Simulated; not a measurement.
Crystal: BaP2Rh2.

```
CELL_PARAMETERS angstrom
-1.97503 1.97503 6.39543
1.97503 -1.97503 6.39543
1.97503 1.97503 -6.39543
ATOMIC_POSITIONS crystal
Ba 0.00000 0.00000 0.00000
Rh 0.25000 0.75000 0.50000
Rh 0.75000 0.25000 0.50000
P 0.34907 0.34907 0.00000
P 0.65093 0.65093 0.00000
```

The cell is a database's computed one.

| Item | Value |
| --- | --- |
| Program | unnamed code |
| Task | relaxation of cell and atoms |
| Functional | BLYP |
| Potentials or basis | built-in PAW |
| Cutoff | 420 eV (not typed: the program's choice for these potentials) |
| k mesh | 9 × 9 × 9 |
| Occupations | fermi-dirac, width 0.05 eV |
| Spin | no spin polarisation |

At the start: volume 19.96 Å³/atom.

Task: Where does the relaxation end?

Result: It ends after 7 steps and the volume is 21.37 Å³/atom (+7.1 %); space group I4/mmm (No. 139, to 0.05 Å).

The path:
| step | energy change (eV) | largest force (eV/Å) | volume (Å³) |
| --- | --- | --- | --- |
| 1 | 0.0000 | 0.7659 | 99.79 |
| 2 | -0.1484 | 0.3380 | 108.41 |
| 3 | -0.1636 | 0.0616 | 107.07 |
| 4 | -0.1641 | 0.0025 | 106.82 |
| 5 | -0.1662 | 0.0019 | 106.82 |
| 6 | -0.1662 | 0.0006 | 106.87 |
| 7 | -0.1662 | 0.0006 | 106.87 |

Final structure:
```
Ba Rh P
1.0
    -2.02848    2.02848    6.49285
     2.02848   -2.02848    6.49285
     2.02848    2.02848   -6.49285
Ba Rh P
1 2 2
Cartesian
  0.0000 0.0000 0.0000
  2.0285 0.0000 3.2464
  0.0000 2.0285 3.2464
  0.0000 0.0000 4.5297
  0.0000 0.0000 8.4560
```

Caveat: the plane-wave basis is chosen anew once the cell has moved, so the energies of steps on either side of that aren't comparable; the PAW data sets come from PBE, with cores solved anew for the run's functional, which leaves a small shift of forces and pressure.

Time and hardware: the BLYP cell relaxation behind this (5 atoms in its input) needed 14 s of wall time on 2 threads of AMD EPYC 9R45 (Zen 5), with a peak memory of 0.61 GiB. The command was `dft run input.yaml --threads 2 --pin off --max-ram 5632MiB --backend cpu --events-out ev --progress --plain --runs-dir out`. The host was shared with other jobs. The program was a development build.
